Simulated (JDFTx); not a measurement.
Runs of JDFTx 1.7.0 (patched build) on AgI. It takes space group F-43m (No. 216, cubic). Conventional cell: a = 6.473 Å, b = 6.473 Å, c = 6.473 Å, α = 90.00°, β = 90.00°, γ = 90.00°. Around I (site symmetry -43m) lie 4 Ag at 2.80 Å. Ag (site symmetry -43m) is surrounded by 4 I at 2.80 Å. Measurements of this composition are mostly on another form, of space group No. 229.

```tsv
task	level	potentials or basis	k mesh	cutoff (eV)	smearing	max SCF steps	SCF threshold on the energy	solver of the electrons	further solve for the empty bands	band ratio of the Davidson solver	mesh quality	gap on the mesh (eV)	pressure (GPa)	V0 of scaled cells (Å³/atom)	B0 (GPa)
single point	PBEsol	PseudoDojo-SR-PBEsol-0.4.1-standard with smoothed tails	7 × 7 × 7	1116	fermi-dirac 0.05 eV	100	1e-09 Ha	scf	yes	-	not flagged	(b)	-0.3	-	-
equation of state	PBEsol	PseudoDojo-SR-PBEsol-0.4.1-standard with smoothed tails	7 × 7 × 7	1116	fermi-dirac 0.05 eV	100	1e-09 Ha	scf	-	-	not flagged	-	-	(a)	34
single point	HSE06	PseudoDojo-SR-PBE-0.5-standard with smoothed tails	2 × 2 × 2	1116	fermi-dirac 0.05 eV	100	1e-07 Ha	scf	yes	-	coarse	2.58	5.2	-	-
equation of state	LDA	PseudoDojo-SR-LDA-0.4.1-standard with smoothed tails	7 × 7 × 7	1170	fermi-dirac 0.05 eV	100	1e-09 Ha	scf	-	-	not flagged	-	-	32.11	41
single point	LDA	PseudoDojo-SR-LDA-0.4.1-standard with smoothed tails	7 × 7 × 7	1170	fermi-dirac 0.05 eV	100	1e-09 Ha	scf	yes	-	not flagged	1.05	-1.9	-	-
single point	LDA	PseudoDojo-SR-LDA-0.4.1-standard with smoothed tails	7 × 7 × 7	1170	gaussian 0.1 eV	100	1e-09 Ha	scf	yes	-	not flagged	1.05	-1.9	-	-
```

Alike in all rows: no spin polarisation; cell as given.

Fill in the values left out.

(a) 33.69; (b) 1.20.

Caveats: some runs use coarse meshes; spin-orbit coupling is left out, which moves the levels of the heavy elements (some runs); this program's HSE differs a little from the usual definition (some runs); the hybrid runs on potentials with a model core (some runs); the potentials were made for another functional, which shifts forces and pressure (some runs).

A k mesh can miss the band edges, and the runs leave out spin-orbit coupling on Ag, I.

Wall times with 2 atoms in the input, where recorded: LDA single point (2 runs), 64 s to 2.1 min each; PBEsol single point, 1.9 min; HSE06 single point, 13 min. They ran on one thread of various Arm Neoverse and Intel Xeon processors. Launch command: `jdftx -c 1 -i AgI.in -o AgI.out`. This isn't a like-for-like benchmark. The hosts were shared with other jobs.
